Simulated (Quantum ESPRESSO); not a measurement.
# MgSc under changes of volume

One of the cells (23.259 Å³/atom); the others are scaled copies at fixed shape and fractional positions:

```xyz
2
Lattice="3.5965 0.0000 0.0000 0.0000 3.5965 0.0000 0.0000 0.0000 3.5965" Properties=species:S:1:pos:R:3 pbc="T T T"
Sc    1.7982    1.7982    1.7982
Mg    0.0000    0.0000    0.0000
```

The cell comes from a database or a generator and needn't be the stable form of this composition.

```yaml
Program: Quantum ESPRESSO 7.5
Functional: PBE
Potentials_or_basis: SSSP 1.3 efficiency PBE
Cutoff: 816 eV
Density_cutoff: 5987 eV
k_mesh: 7 × 7 × 7
Occupations: fermi-dirac, width 0.05 eV
Spin: no spin polarisation
```

```tsv
volume (Å³/atom)	energy over the lowest point (meV/atom)	pressure (GPa)
21.864	?	?
22.329	5.76	2.2
22.794	1.29	1.0
23.259	0.00	0.0
23.724	1.60	-1.0
24.189	5.83	-1.8
24.655	12.44	-2.6
```

Question: What does the run at 21.864 Å³/atom give?

Answer: Energy over the lowest point 13.73 meV/atom; pressure 3.4 GPa.

Worked out: A Birch-Murnaghan fit of order 3 (a polynomial in V^(-2/3)) to the other rows has its minimum at 23.23 Å³/atom with B0 = V·E''(V) = 50 GPa and B' = 3.9. It gives 13.75 meV/atom at 21.864 Å³/atom, against the run's 13.73, and -dE/dV = 3.4 GPa, against 3.4.

Energies are extrapolated to zero smearing.

Cost: 7 timed runs behind this (PBE single point; inputs of 2 atoms) needed 9.4 to 10 s of wall time each (median 9.6 s), on one thread of Arm Neoverse V1. Launch command: `OMP_NUM_THREADS=1 pw.x -in pw.in > pw.out`. The hosts were shared with other jobs, which can slow a run.
